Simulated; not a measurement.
# Moving the pressure in TaCuN2

The cell as given:

It takes space group R-3m (No. 166, trigonal). Conventional cell: a = 3.136 Å, b = 3.136 Å, c = 17.438 Å, α = 90.00°, β = 90.00°, γ = 120.00°. Ta (site symmetry -3m) has 6 N at 1.99 Å as nearest neighbours. Cu (site symmetry -3m) is surrounded by 2 N at 2.08 Å. N (site symmetry 3m) is surrounded by 3 Ta at 1.99 Å and 1 Cu at 2.08 Å.

The cell comes from a database or a generator and needn't be the form met in nature.

Kept alike: task relaxation of cell and atoms; functional PBEsol; k mesh 10 × 10 × 10; occupations fermi-dirac, width 0.05 eV; no spin polarisation. Program: an electronic-structure code, all-electron LAPW, scalar-relativistic. The mesh is that of the run's cell of 4 atoms. No spin-orbit coupling.

```csv
"pressure, P (GPa)",volume (Å³/atom)
0,12.195
5,11.927
10,11.686
20,?
30,10.905
```

The relaxations keep at least the cell's symmetry (R-3m). The runs follow the start's structure, whether or not it is the stable one at these pressures. P is the pressure aimed at, which the runs meet within some hundredths to tenths of a GPa.

Task: Fit the rows shown and predict the run at 20 GPa.

Result: Murnaghan's form V = V0 (1 + B′P/B0)^(-1/B′) through the rows shown has V0 = 12.1948, B0 = 216.3 GPa and B′ = 3.73 (largest miss 0.0004); at P = 20 it gives 11.264 Å³/atom. The run gave: volume 11.264 Å³/atom.

Cost: 5 timed runs behind this (PBEsol cell relaxation; inputs of 4 atoms) took 6.4 to 10 min of wall time each (median 8.7 min), on 2 threads of Intel Xeon Platinum 8259CL (Skylake/Cascade Lake). Launch command: `dft run input.yaml --threads 2 --pin off --max-ram 8192MiB --backend cpu --events-out ev --progress --plain --runs-dir out`. The hosts were shared with other jobs. The program was a development build.
